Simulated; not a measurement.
ThSb under compression and expansion

Space group Fm-3m (No. 225). a = 6.318 Å, b = 6.318 Å, c = 6.318 Å, α = 90.00°, β = 90.00°, γ = 90.00°
```csv
atom,site,symmetry,x,y,z
Th,4a,m-3m,0.0000,0.0000,0.0000
Sb,4b,m-3m,0.5000,0.0000,0.0000
```

The runs use the primitive cell with vectors (0.000, 3.159, 3.159), (3.159, 0.000, 3.159), (3.159, 3.159, 0.000) Å, to which the k mesh refers.

The structure is cubic, space group Fm-3m (No. 225). Conventional cell: a = 6.318 Å, b = 6.318 Å, c = 6.318 Å, α = 90.00°, β = 90.00°, γ = 90.00°. Th (site symmetry m-3m) is surrounded by 6 Sb at 3.16 Å. Sb (site symmetry m-3m) has 6 Th at 3.16 Å as nearest neighbours.

The cell is COD entry 9008745, as deposited and not checked against the literature; nothing was relaxed.

Spin–orbit coupling is left out, though it moves levels of the heavy atoms by tenths of an eV or more.

Levels of theory: DFT, PBE, all-electron LAPW, scalar-relativistic; DFT, PBE, PAW with the program's default frozen-core files, scalar-relativistic.

For LAPW: a Γ-centred 10×10×10 k mesh, Fermi–Dirac smearing of 0.05 eV, basis error target 0.5 meV/atom, no spin polarisation. PAW takes a cutoff of 420 eV at this cell. The runs share mesh, smearing and spin set-up. Plane-wave (PAW) pressures include the program's estimate of the Pulay term.

The cell above is scaled evenly, with fractional coordinates and shape held.

Question: Estimate the equilibrium volume and bulk modulus that LAPW (all electrons) gives for this fixed shape.

Answer: V0 = 32.33 Å³/atom, B0 = 79 GPa, B0′ = 4.4, from a third-order Birch–Murnaghan fit to these pressures:
```json
{"V/V(cell)": "0.9600", "V (Å³/atom)": "30.264", "P, LAPW (GPa)": "6.05", "P, PAW (GPa)": "6.01", "free energy over the lowest listed, PAW (meV/atom)": "36.1"}
{"V/V(cell)": "0.9800", "V (Å³/atom)": "30.894", "P, LAPW (GPa)": "3.98", "P, PAW (GPa)": "3.94", "free energy over the lowest listed, PAW (meV/atom)": "16.6"}
{"V/V(cell)": "1.0000", "V (Å³/atom)": "31.525", "P, LAPW (GPa)": "2.12", "P, PAW (GPa)": "2.08", "free energy over the lowest listed, PAW (meV/atom)": "4.8"}
{"V/V(cell)": "1.0200", "V (Å³/atom)": "32.155", "P, LAPW (GPa)": "0.44", "P, PAW (GPa)": "0.40", "free energy over the lowest listed, PAW (meV/atom)": "0.0"}
{"V/V(cell)": "1.0400", "V (Å³/atom)": "32.786", "P, LAPW (GPa)": "-1.07", "P, PAW (GPa)": "-1.11", "free energy over the lowest listed, PAW (meV/atom)": "1.4"}
```

PAW's V0 lies -0.05 % from the all-electron value and its B0 0.0 %. Symmetry fixes shape and coordinates here, so this is the relaxed modulus.

Time and hardware: 10 timed runs behind this (inputs of 2 atoms) took 4.1 to 26 s of wall time each (median 14 s), on one thread of Intel Xeon Platinum 8559C (Emerald Rapids), where recorded. Some hosts were shared, so the times are rough. The program was a development build.
